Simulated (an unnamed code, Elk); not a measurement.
## Do Elk and the unnamed code agree on NbIr (P4/mmm)?

```
Nb Ir
1.0
     2.85035    0.00000    0.00000
     0.00000    2.85035    0.00000
     0.00000    0.00000    3.86100
Nb Ir
1 1
Direct
  0.50000 0.50000 0.50000
  0.00000 0.00000 0.00000
```

Cell and positions are as listed in the database, not relaxed. Both programs use PBEsol, scalar-relativistic bands, a 10×10×8 mesh for the density and a 16×16×12 mesh for the levels. Elk 11.2.3 with local patches: APW+lo, RKmax 7.5, extra and conduction local orbitals on the fine mesh. The unnamed code: LAPW with a basis error target of 1 meV/atom.

How do the interband spectra along x compare, as means of ε₂ over windows of 3 eV (independent particles; Gaussian lines of σ = 0.15 eV in the unnamed code, Lorentzian lines of half width 0.19 eV in Elk)?

```json
{"window (eV)": "3 to 6", "Elk": "14.45", "unnamed code": "14.72", "unnamed code/Elk": "1.02"}
{"window (eV)": "6 to 9", "Elk": "5.16", "unnamed code": "4.94", "unnamed code/Elk": "0.96"}
{"window (eV)": "9 to 12", "Elk": "2.71", "unnamed code": "2.65", "unnamed code/Elk": "0.98"}
{"window (eV)": "12 to 15", "Elk": "2.14", "unnamed code": "2.06", "unnamed code/Elk": "0.96"}
{"window (eV)": "15 to 18", "Elk": "3.08", "unnamed code": "3.22", "unnamed code/Elk": "1.04"}
{"window (eV)": "18 to 21", "Elk": "1.77", "unnamed code": "1.75", "unnamed code/Elk": "0.99"}
{"window (eV)": "21 to 24", "Elk": "0.92", "unnamed code": "0.90", "unnamed code/Elk": "0.97"}
{"window (eV)": "24 to 27", "Elk": "0.66", "unnamed code": "0.65", "unnamed code/Elk": "0.98"}
```

Lorentzian tails move some weight between windows, most of all next to a gap or a strong peak.

And the Drude plasma energy along x?

Elk's sum at the mesh points (smearing 0.19 eV) gives 7.80 eV, the unnamed code's at the mesh points (smearing 0.027 eV) 6.61 eV, and a sum over the unnamed code's slopes with each state quadratic over its cell 8.16 eV. Sums at mesh points hang on mesh and smearing, so their spread is mostly sampling and not basis.

Caveats: no spin-orbit coupling on heavy atoms; these sums move with the mesh, by several per cent and more for small sheets.

Wall-clock times with 2 atoms in the input: PBEsol band structure in the unnamed code, 7.9 min on one thread of AMD EPYC 7R43 (Zen 3). Each time covers all that its run computed. The hosts were shared with other jobs. The unnamed code was a development build.
